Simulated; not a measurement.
Molecular dynamics on a 1×1×1 supercell (4 atoms) of CuTaN2 (R-3m), relaxed with r2SCAN. Forces come from PBEsol: Langevin thermostat and barostat (NPT), 1700 K, steps of 1 fs. Spin polarisation is off, nuclei are classical, and the run is far too short for thermal averages.

```yaml
crystal:
  lattice:
    - [1.5697417306, 0.9062908107, 5.7952954583]
    - [-1.5697417306, 0.9062908107, 5.7952954583]
    - [0.0, -1.8125816214, 5.7952954583]
  atoms:
    - { symbol: Ta, position: [0.5, 0.5, 0.5] }
    - { symbol: Cu, position: [0.0, 0.0, 0.0] }
    - { symbol: "N", position: [0.1061254963, 0.1061254963, 0.1061254963] }
    - { symbol: "N", position: [0.8938745037, 0.8938745037, 0.8938745037] }
kpoints:
  mp_grid: { grid: [6, 6, 6] }
hamiltonian:
  xc: pbesol
scf:
  occupations: { method: fermi_dirac, width: 0.146 }
md:
  ensemble: npt_langevin
  temperature: 1700
  timestep: 1.0
  n_steps: 30
  initial_velocities: maxwell_boltzmann
  seed: 5722
```

Run as `dft run input.yaml --threads 4 --pin off --max-ram 3686MiB --backend cpu --events-out ev --progress --plain --runs-dir out`. Wall time 92 s on 4 threads of Arm Neoverse V2 (shared host); peak host memory 0.58 GiB.

```tsv
step	t (fs)	T (K)	free energy F from step 0 (meV/atom)	kinetic energy (meV/atom)	pressure (GPa)	volume (Å³/atom)	largest force (eV/Å)
0	0	1275	0.0	164.8	-1.20	12.37	0.18
1	1	1135	0.6	146.8	-1.81	12.37	0.27
2	2	1113	3.7	143.9	-2.32	12.38	0.71
3	3	1154	9.3	149.2	-2.70	12.39	1.15
4	4	1071	17.0	138.5	-3.09	12.40	1.58
5	5	857	26.1	110.8	-3.48	12.40	1.98
6	6	888	35.7	114.8	-3.53	12.41	2.36
7	7	686	44.4	88.6	-3.77	12.41	2.65
8	8	619	51.1	80.1	-3.80	12.42	2.82
9	9	480	55.9	62.1	-3.88	12.43	2.92
10	10	447	57.7	57.8	-3.81	12.43	2.92
11	11	544	56.3	70.3	-3.56	12.43	2.79
12	12	443	54.2	57.3	-3.53	12.43	2.61
13	13	478	52.3	61.7	-3.31	12.42	2.44
14	14	460	50.2	59.4	-3.11	12.41	2.23
15	15	488	47.4	63.1	-2.89	12.41	1.97
16	16	535	44.8	69.2	-2.70	12.41	1.67
17	17	519	43.4	67.1	-2.64	12.42	1.39
18	18	612	42.6	79.1	-2.44	12.42	1.19
19	19	624	43.3	80.7	-2.23	12.43	1.14
20	20	685	45.1	88.6	-1.78	12.43	1.13
21	21	693	47.6	89.5	-1.33	12.43	1.22
22	22	811	50.9	104.8	-0.75	12.44	1.35
23	23	1134	55.9	146.6	0.18	12.44	1.48
24	24	1260	63.4	162.8	1.00	12.44	1.62
25	25	1390	73.1	179.7	1.82	12.45	1.77
26	26	1286	83.6	166.2	2.21	12.47	2.02
27	27	1194	94.1	154.4	2.52	12.48	2.22
28	28	994	104.1	128.5	2.73	12.50	2.41
29	29	875	112.5	113.1	2.92	12.51	2.55
30	30	782	119.5	101.1	3.06	12.53	2.64
```

The temperature starts at 1275 K, is lowest at step 12 (443 K, 12 fs) and ends at 782 K. The thermostat hasn't had time to restore it. The atoms start on their lattice sites with kinetic energy alone, so much of it first passes into potential energy. The first value is 3/4 of the setting, since velocities are drawn without the motion of the centre of mass and T is counted over all atoms.

Positions (Å) and forces (eV/Å) at step 30:
```
cell (Å): 1.577 0.910 5.820; -1.577 0.910 5.820; 0.000 -1.820 5.820
Ta  -0.021   0.023   8.764     0.568  -0.468  -1.392
Cu  -0.026  -0.084  -0.171     0.443   0.217   1.931
N    0.261   0.034   1.824    -1.517   0.090  -2.163
N    0.059  -0.003  15.480     0.507   0.162   1.624
```
